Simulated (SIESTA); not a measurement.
Runs of SIESTA 5.4.2 on MgSe. Symmetry: Fm-3m, No. 225, cubic system. The conventional cell has a = 5.451 Å, b = 5.451 Å, c = 5.451 Å, α = 90.00°, β = 90.00°, γ = 90.00°. Se (site symmetry m-3m) is surrounded by 6 Mg at 2.73 Å. Around Mg (site symmetry m-3m) lie 6 Se at 2.73 Å. 

| potentials or basis | gap on the mesh (eV) | pressure (GPa) | relaxed volume (Å³/atom) |
| --- | --- | --- | --- |
| SG15 1.2 (PBE files) or PseudoDojo by element, DZP (energy shift 0.003 Ry; two zetas on semicore shells) | 1.56 | 0.0 | 21.15 |
| PseudoDojo 0.4 standard (PBE files), DZP (energy shift 0.003 Ry; two zetas on semicore shells) | 1.83 | 0.0 | 21.47 |
| PseudoDojo 0.4 stringent (PBE files), DZP (energy shift 0.003 Ry; two zetas on semicore shells) | (b) | -0.1 | (a) |
| PseudoDojo 0.5 standard (PBE files), DZP (energy shift 0.003 Ry; two zetas on semicore shells) | 1.83 | 0.0 | 21.47 |
| SPMS 1.0 (PBE files) or PseudoDojo by element, DZP (energy shift 0.003 Ry; two zetas on semicore shells) | 1.89 | 0.0 | 21.17 |

Alike in all rows: task relaxation of cell and atoms; level PBE; no spin polarisation; cell relaxed; k mesh 8 × 8 × 8; smearing fermi-dirac 0.05 eV; grid cutoff 800 Ry; energy shift 0.003 Ry.

Fill in the values left out.

(a) 20.09; (b) 2.03.

Caveats: the basis of atomic orbitals isn't converged, which shifts pressures, moduli and gaps; short orbitals over semicore shells can move pressures by several GPa (some runs); the valence orbitals were made in a potential fitted to the semicore shell under them, which widens gaps by tenths of an eV or more (some runs).

A k mesh can miss the band edges, and the runs leave out spin-orbit coupling on Se.

The runs don't all hold the same shells in valence.

Cost: 5 timed runs behind this (PBE cell relaxation; inputs of 2 atoms) took 67 to 94 s of wall time each (median 79 s), on one thread of Arm Neoverse V1. Launch command of the longest: `siesta < MgSe.fdf > MgSe.out 2>&1`. The hosts were shared, so the times are rough.
